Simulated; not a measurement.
# How the vibrations of TiRh3 change with volume

Theory: DFT PBEsol, scalar-relativistic, plane waves, PAW. Settings: 420 eV plane-wave cutoff, Γ-centred 12×12×12 mesh, Fermi-Dirac smearing of 0.15 eV. No spin polarisation. Phonons by linear response, acoustic sum rule imposed.

Equilibrium structure at this level:
```cif
data_structure
_symmetry_space_group_name_H-M 'P 1'
_symmetry_Int_Tables_number 1
_cell_length_a 3.8023
_cell_length_b 3.8023
_cell_length_c 3.8023
_cell_angle_alpha 90.000
_cell_angle_beta 90.000
_cell_angle_gamma 90.000
_cell_volume 54.97
loop_
_atom_site_label
_atom_site_type_symbol
_atom_site_fract_x
_atom_site_fract_y
_atom_site_fract_z
_atom_site_occupancy
Ti1 Ti 0.00000 0.00000 0.00000 1
Rh1 Rh 0.00000 0.50000 0.50000 1
Rh2 Rh 0.50000 0.00000 0.50000 1
Rh3 Rh 0.50000 0.50000 0.00000 1
```

In a metal, frequencies depend on the k mesh and the smearing, soft modes most.

Cells at 0.98 and 1.02 times the equilibrium volume were relaxed in shape and atoms as far as symmetry leaves them free; γ = −d ln ν / d ln V, modes matched by rank.

Question: Give the optical frequencies at Γ (cm⁻¹) at the three volumes and the mode Grüneisen parameters.

Answer:
```tsv
0.98 V	V	1.02 V	γ	degeneracy
178	170	163	2.21	3
193	182	172	2.89	3
238	225	213	2.79	3
```

Question: What pressures hold the two strained cells, and what bulk modulus follows?

Answer: 5.45 GPa at 0.98 V and -4.85 GPa at 1.02 V, so B = −dP/d ln V ≈ 257 GPa.

Wall times, where recorded: PBEsol single point (2 runs, 4 atoms), 9.1 to 10 s each; PBEsol cell relaxation (4 atoms), 30 s; PBEsol phonon run (3 runs), 4.6 to 7.1 min each. They ran on one thread of Arm Neoverse V1 or Arm Neoverse V2. Each time covers all that its run computed. The hosts were shared with other jobs. The program was a development build.
